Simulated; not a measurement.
Crystal: BP.

```
P B
1.0
     3.18832    0.00000    0.00000
    -1.59416    2.76116    0.00000
     0.00000    0.00000    5.29007
P B
2 2
Cartesian
  0.0000 1.8408 1.9816
  1.5942 0.9204 4.6267
  0.0000 1.8408 0.0022
  1.5942 0.9204 2.6472
```

Measurements of this composition are mostly on another form, of space group No. 216.

Below is the output of the program for this cell. Logs are shortened: lines on timing, memory, paths and dates and some standing lists are left out, and cuts for length are marked.

```text
Warning: RAYON_NUM_THREADS=2 ignored (pool sized by the plan → 2); use --threads N
scf.n_extra_bands = 10 over 8 filled bands (N_el = 16.0): the run solves 18 bands
Engine: dft, x86_64-unknown-linux-gnu
Pseudopotentials: kind: paw
Pseudopotential: P, paw, valence charge 5, recommended cutoff 420 eV (normal), P.paw
Pseudopotential: B, paw, valence charge 3, recommended cutoff 420 eV (normal), B.paw
Functional definition: SPW92
  exchange = slater_x
  correlation = pw_c
Crystal: 4 atoms, lattice volume = 46.571 Å³
Basis set: ecut = 420 eV, 917 PW (Γ)
Bands: 18, of which v1, the nominal top of the filled ones, is band 8 counted from 1 (7 counted from 0)
Symmetry: 12 space group operations
Space group: P63mc (ITA 186), of the structure as read, at distance tolerance 3.6e-5 Å
k-points: 42 of 500 (time reversal used)
Non-local potential: P, projectors of the file, l = 0: 2, l = 1: 2, l = 2: 2
Non-local potential: B, projectors of the file, l = 0: 2, l = 1: 2, l = 2: 1
PAW form: soft (Blöchl's): semilocal exchange-correlation on the pseudo side does not see the compensation charge
PAW frozen core: P, regenerated for the run's functional, and the local potential with it (the file was generated under x = pbe(κ = 0.804, μ = 0.2195149727645171), c = pbe(β = 0.06672455060314922))
PAW frozen core: B, regenerated for the run's functional, and the local potential with it (the file was generated under x = pbe(κ = 0.804, μ = 0.2195149727645171), c = pbe(β = 0.06672455060314922))
PAW one-centre angular grid: P, 110 points (default); XC on 64 Gauss nodes
PAW one-centre angular grid: B, 110 points (default); XC on 64 Gauss nodes
Initial density: superposition of atomic densities (neutral atoms: chi_scale 0, normalization atom), corrected by the library's trained network
Initial wavefunctions: pseudopotential atomic-orbital guess
Functional: x = slater, c = lda
SCF iter   1: F=—  HF=-1753.218940 eV  |F-HF|=—  |Δ(HF+E_count)|=         —  Δρ=5.06e-3  dr2=8.96e-3  ethr=1.77e-3  ⟨swp⟩=6.2  Hψ=5001  notcnv=0  defer=25
preconditioner: auto → none  [insulator: Δε(μ)=1.050 eV  Ē_g=13.822 eV  σ=0.050 eV  W_gap=1.00  n_scr=8 (ndim 8)  ℏωp=21.8 eV  f_vac=0.000  D(μ)=0.00/eV (n_scr^D=0)  ε∞_Penn≈3.5]
SCF iter   2: F=—  HF=-1753.217145 eV  |F-HF|=—  |Δ(HF+E_count)|=   1.79e-3  Δρ=1.98e-3  dr2=9.21e-4  ethr=5.60e-5  ⟨swp⟩=1.5  Hψ=1189  notcnv=0  defer=101
SCF iter   3: F=—  HF=-1753.216976 eV  |F-HF|=—  |Δ(HF+E_count)|=   1.69e-4  Δρ=4.16e-4  dr2=4.21e-5  ethr=5.75e-6  ⟨swp⟩=1.1  Hψ=627  notcnv=0  defer=101
SCF iter   4: F=—  HF=-1753.216973 eV  |F-HF|=—  |Δ(HF+E_count)|=   2.23e-6  Δρ=3.18e-5  dr2=2.11e-7  ethr=2.63e-7  ⟨swp⟩=2.1  Hψ=899  notcnv=0  defer=101
iter 5 did not close the SCF: its close was put off for the readings that it lacked (scf_convergence_deferred on its scf_iter line)
SCF iter   5: F=-1753.216973 eV  HF=-1753.216973 eV  |F-HF|=3.92e-10  |Δ(HF+E_count)|=   1.05e-8  Δρ=6.59e-6  dr2=8.81e-9  ethr=1.32e-9  ⟨swp⟩=2.4  Hψ=873  notcnv=0  defer=101
SCF iter   6: F=-1753.216973 eV  HF=-1753.216973 eV  |F-HF|=5.41e-11  |Δ(HF+E_count)|=  9.06e-10  Δρ=4.68e-7  dr2=1.03e-10  ethr=5.50e-11  ⟨swp⟩=6.9  Hψ=4099  notcnv=0
SCF 1 converged in 6 iterations: F = -1753.216973 eV  dr2 = 1.03e-10
  greatest PAW one-centre occupation: 0.771 electrons in one spin orbital (limit 2), on the P atom at site 1 (counted from 0), in its partial waves of l = 0
NSCF: frozen V_eff on 129 k-points
SCF converged after 6 iterations
Free energy (F): -1753.216973 eV
Harris-Foulkes:  -1753.216973 eV  (|F-HF|=5.41e-11)
Internal energy: -1753.216973 eV  (E = F + TS)
E sigma→0 (E₀):  -1753.216973 eV
Entropy (-TS):   -0.000000 eV (-0.000 meV/atom)
Fermi energy:    9.899870 eV
--- Per-component energies (eV) ---
  E_band       = 42.008379
  E_kinetic    = 244.409466
  E_local      = -141.028552  (includes V_loc(G=0)·N_el)
  E_nonlocal   = 93.795896
  E_hartree    = 34.502965
  E_xc         = -188.940524
  E_vxc        = -201.273312  (∫ρ·V_xc dr)
  E_paw        = -1225.350295  (= ΣΔE_a)
  E_vpaw       = -22.901064  (= ΣTr[D̂ρ^β])
  E_aug_tail   = -0.000000  (compensation charges beyond the density's cutoff)
  E_ewald      = -570.932300
  E_core_change = 0.326372  (= ΣΔE_core)
  E_smearing   = -0.000000  (= −TS)
  E_closure    = 0.000000  (closes the sum)
  Σ components = -1753.216973   (vs F -1753.216973, Δ=0.00e0)
--- Forces (eV/Å), atoms counted from 1 ---
  atom   1  P     -0.00000000     0.00000000     0.00522057
  atom   2  P      0.00000000    -0.00000000     0.00522057
  atom   3  B      0.00000000     0.00000000    -0.00521789
  atom   4  B     -0.00000000    -0.00000000    -0.00521789
  max |Σ_I F_I| component: 5.35e-6 eV/Å
--- Stress (GPa, compression-positive) ---
       -4.697397       0.000000      -0.000000
       -0.000000      -4.697397      -0.000000
       -0.000000      -0.000000      -4.743673
  P = ⅓ Tr σ = -4.7128 GPa (-47.128 kbar)
--- Band table (eV; the first three rows and the last of 42) ---
  k-point 0: bands = ["-6.3382", "-3.0972", "0.0516", "7.2954", "7.2954", "8.9663", "9.4031", "9.4031", "12.1230", "12.1230", "12.5686", "12.6077", "15.1334", "15.1334", "17.1707", "18.6438", "18.6438", "19.5175"]
  k-point 1: bands = ["-6.1617", "-3.7589", "1.0370", "7.4354", "7.4354", "7.6842", "9.0825", "9.0825", "12.4280", "12.4280", "12.6957", "13.0281", "14.7604", "14.7604", "17.5798", "19.1675", "19.1675", "19.6922"]
  k-point 2: bands = ["-5.6390", "-4.8000", "3.0288", "5.3650", "7.8378", "7.8378", "8.4399", "8.4399", "12.9290", "13.1139", "13.1139", "13.1671", "13.9551", "13.9551", "18.7664", "19.9866", "20.2543", "20.6032"]
  k-point 41: bands = ["-2.0506", "-1.6885", "0.7650", "1.1192", "2.7411", "3.4939", "6.0845", "6.5319", "12.5905", "12.7915", "13.4133", "15.3699", "16.8908", "17.0648", "18.3382", "18.3560", "20.2077", "20.7179"]
```

What input gives this log?

Band structure with LDA, no spin polarisation. The files as run (others can give the same):

input.yaml
```yaml
crystal:
  lattice:
    - [3.1883156361, 0.0, 0.0]
    - [-1.5941578181, 2.7611623362, 0.0]
    - [0.0, 0.0, 5.29007353]
  atoms:
    - { symbol: P, position: [0.3333333333, 0.6666666667, 0.37459266] }
    - { symbol: P, position: [0.6666666667, 0.3333333333, 0.87459266] }
    - { symbol: B, position: [0.3333333333, 0.6666666667, 0.00040734] }
    - { symbol: B, position: [0.6666666667, 0.3333333333, 0.50040734] }
hamiltonian:
  xc: lda
  pseudopotentials: { kind: paw }
kpoints:
  mp_grid: { grid: [10, 10, 5] }
  band_path:
    path:
      - [[0.0, 0.0, 0.0], [0.5, 0.0, 0.0], [0.3333333333, 0.3333333333, 0.0], [0.0, 0.0, 0.0], [0.0, 0.0, 0.5], [0.5, 0.0, 0.5], [0.3333333333, 0.3333333333, 0.5], [0.0, 0.0, 0.5]]
      - [[0.5, 0.0, 0.5], [0.5, 0.0, 0.0]]
      - [[0.3333333333, 0.3333333333, 0.0], [0.3333333333, 0.3333333333, 0.5]]
    npoints: 14
scf:
  occupations: { method: fermi_dirac, width: 0.05 }
  n_extra_bands: 10
output:
  forces: true
  stress: true
  eigenvalues: true
  fatbands: true
```

Potentials or basis: built-in PAW.
Launch:
```sh
$ dft run input.yaml --threads 2 --pin off --max-ram 5632MiB --backend cpu --events-out ev --progress --plain --runs-dir out
```

Caveat: the k mesh misses the band edges, so the gap on the mesh is wider than the one along the path; the PAW data sets come from PBE, with cores solved anew for the run's functional, which leaves a small shift of forces and pressure.
